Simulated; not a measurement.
Method: DFT PBE, scalar-relativistic, plane waves, PAW. All cells share a 420 eV cutoff and Γ-centred k meshes spaced at most 0.3 Å⁻¹ (0.19 for metals, 2π included).

All energies are static (0 K, no zero-point motion). Only the structures computed here compete, so a lower one can exist. For metals, differences of a few meV/atom aren't resolved. Spin–orbit coupling is left out. No run is spin-polarised.

6 distinct structures were compared, and only named types are asked about.

(1) Which is lower for HfSi2, the cubic Laves (C15) or the cuprite structure, and by how much?

(2) Which is lower for HfSi2, the cuprite or the ThSi2 structure, and by how much?

(3) Which is lower for HfSi2, the cubic Laves (C15) or the ThSi2 structure, and by how much?

Results:

(1) The cubic Laves (C15) structure, by 1489 meV/atom. It takes 15.3 Å³/atom against 34.6.

(2) The ThSi2 structure, by 1529 meV/atom. It takes 17.1 Å³/atom against 34.6.

(3) The ThSi2 structure, by 40 meV/atom. It takes 17.1 Å³/atom against 15.3.

Cost: 10 of the runs behind this (PBE cell relaxation; inputs of 2 to 6 atoms) needed 8.6 s to 4.6 min of wall time each (median 1.9 min), on 1 to 8 threads of various Arm Neoverse and Intel Xeon processors (where recorded). Some hosts were shared with other jobs. The program was a development build.
